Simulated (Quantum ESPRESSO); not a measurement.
## LiHg: zone-centre phonons under several settings

```
Hg Li
1.0
     3.28700    0.00000    0.00000
     0.00000    3.28700    0.00000
     0.00000    0.00000    3.28700
Hg Li
1 1
Direct
  0.50000 0.50000 0.50000
  0.00000 0.00000 0.00000
```

All runs used Quantum ESPRESSO 7.5; k mesh 8 × 8 × 8; relaxed cell; no spin polarisation.

```csv
level,potentials,cutoff (eV),occupations,volume (Å³/atom),pressure (GPa),lowest optical mode without the field (cm⁻¹)
PBEsol,GBRV 1.5 PBEsol,612,"cold, width 0.272 eV",?,0.0,?
PBE,JTH 2.0 PBE,490,"cold, width 0.2 eV",18.79,-0.1,242
LDA,JTH 2.0 LDA,490,"gaussian, width 0.2 eV",16.32,0.1,294
```

Task: What stands in the row left open?

Result: Volume 17.42 Å³/atom; lowest optical mode without the field 272 cm⁻¹.

Caveats: the mesh is thin for the phonons of a metal; the cutoff is low for these files, which shifts pressure and relaxed volume (some runs).

For the row left open. Caveat: the mesh is thin for the phonons of a metal.

Wall times: LDA phonon run, 2.3 min; PBEsol phonon run, 2.9 min; PBE phonon run, 3.4 min. They ran on one thread of Arm Neoverse V1. This isn't a like-for-like benchmark. The hosts were shared with other jobs, which can slow a run.
